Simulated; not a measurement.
## SCF settings and convergence: Fe2O3

Fe2O3 is taken as an experimental structure (space group R-3c), 10 atoms in the cell. Sizeable forces remain on the atoms, so the positions aren't those of the computed minimum. Source: COD entry 1532119; the sample's temperature and pressure aren't taken into account, and it need not be the stable phase.

```
Fe O
1.0
     2.49325    1.43948    4.50053
    -2.49325    1.43948    4.50053
     0.00000   -2.87896    4.50053
Fe O
4 6
Cartesian
  0.0000 0.0000 11.4912
  0.0000 0.0000 8.7612
  0.0000 0.0000 2.0104
  0.0000 0.0000 4.7404
  1.6892 -0.0468 5.6257
  -0.8041 1.4863 5.6257
  -0.8851 -1.4395 5.6257
  -1.6892 0.0468 7.8759
  0.8041 -1.4863 7.8759
  0.8851 1.4395 7.8759
```

Atoms are numbered from 1 in the order listed.

These are results of DFT, PBEsol+U, PAW, plane waves, scalar-relativistic in a development build ahead of 0.2.0, not measurements.

| Setting | Value |
| --- | --- |
| Hubbard term (Dudarev form) | U − J = 2.8 eV on Fe d, on Löwdin-orthonormalised all-electron atomic orbitals |
| Plane-wave cutoff | 420 eV |
| k-point mesh | 4×4×4 (Γ-centred) |
| Occupations | Fermi–Dirac smearing, 0.05 eV |
| Valence electrons | 100 |
| Spin | collinear, starting moments Fe1 4.00, Fe2 -4.00, Fe3 -4.00, Fe4 4.00 μB |

Moments by site are taken inside atomic spheres; the rest lies between them.

The starting density is a sum of atomic densities. β is the mixing step of the charge; the magnetisation has a step of its own, which the program sets unless it is named.

A static U favours moments and orbital order; the result depends on U and need not be the measured state. Only one magnetic start was run, with no search, so the state need not be the lowest.

Launched as:
```sh
dft run input.yaml --threads 2 --pin off --max-ram 5120MiB --backend cpu --events-out ev --progress --plain --runs-dir out
```

Machine: 2 threads of Arm Neoverse V2, with other jobs on the host.

One run per row. The search for lower states is off throughout, and rows that name a mixer don't switch to direct minimisation unless they say so. “A, then B” is a new run with the settings A changed by B. Counts include iterations that the program adds to test a close or to solve more bands, and some failed runs stop two short of their limit.

```tsv
settings	iteration limit	outcome	wall time (s)	result against the default run
default SCF settings	default	converged in 12 iterations	14	reference
Broyden, β 0.7, preconditioner Resta	50	converged in 13 iterations	12	the same free energy
Broyden, β 0.4, magnetisation mixing 1.6	50	converged in 14 iterations	12	the same free energy
fixed occupations	50	converged in 14 iterations	10	free energy unchanged, zero-width estimate unchanged
Broyden, β 1.0, history 3, no preconditioner	50	converged in 17 iterations	15	the same free energy
Broyden, β 0.5, history 4, no preconditioner	50	converged in 13 iterations	12	the same free energy
linear mixing, β 1.0, Kerker	50	not converged after 50 iterations	160	cycles
linear mixing, β 1.0, Kerker, then β lowered to 0.25	50	not converged after 50 iterations	25	slow
linear mixing, β 1.0, Kerker, then preconditioner removed	50	cut off at the time limit after 48 iterations	420	diverges
linear mixing, β 1.0, Kerker, then mixing history raised to 8	50	converged in 15 iterations	13	the same free energy
Broyden, β 0.4, magnetisation mixing 0.1	50	converged in 17 iterations	14	the same free energy
linear mixing, β 0.5, no preconditioner	50	not converged after 50 iterations	110	cycles
linear mixing, β 0.5, no preconditioner, then a switch to direct minimisation allowed after 20 iterations, with a limit of 50	50	converged in 37 iterations	170	a free energy 276 meV/atom higher (another state), forces change by up to 1.383 eV/Å, pressure -22.7 GPa against 9.4, moments Fe1 1.05, Fe2 -1.05, Fe3 -1.05, Fe4 1.05 μB against Fe1 3.67, Fe2 -3.67, Fe3 -3.67, Fe4 3.67
linear mixing, β 0.5, no preconditioner, then Kerker preconditioner added	50	converged in 33 iterations	20	the same free energy
linear mixing, β 0.5, no preconditioner, then mixing history raised to 8	50	converged in 13 iterations	12	the same free energy
linear mixing, β 0.5, no preconditioner, then β lowered to 0.125	50	not converged after 50 iterations	25	slow
Broyden, β 0.9, history 4, no preconditioner	50	converged in 16 iterations	15	the same free energy
```

With the default settings (MSR1 mixing, preconditioner Resta) the run converges, antiferromagnetic, site moments Fe1 3.67, Fe2 -3.67, Fe3 -3.67, Fe4 3.67 μB, total 0.00 μB per cell, a gap of 1.08 eV on the k-mesh. At the default threshold and band count the same state takes 12 iterations at best (“default SCF settings”) and 33 at worst (“linear mixing, β 0.5, no preconditioner, then Kerker preconditioner added”). 5 of 17 runs gave no result.
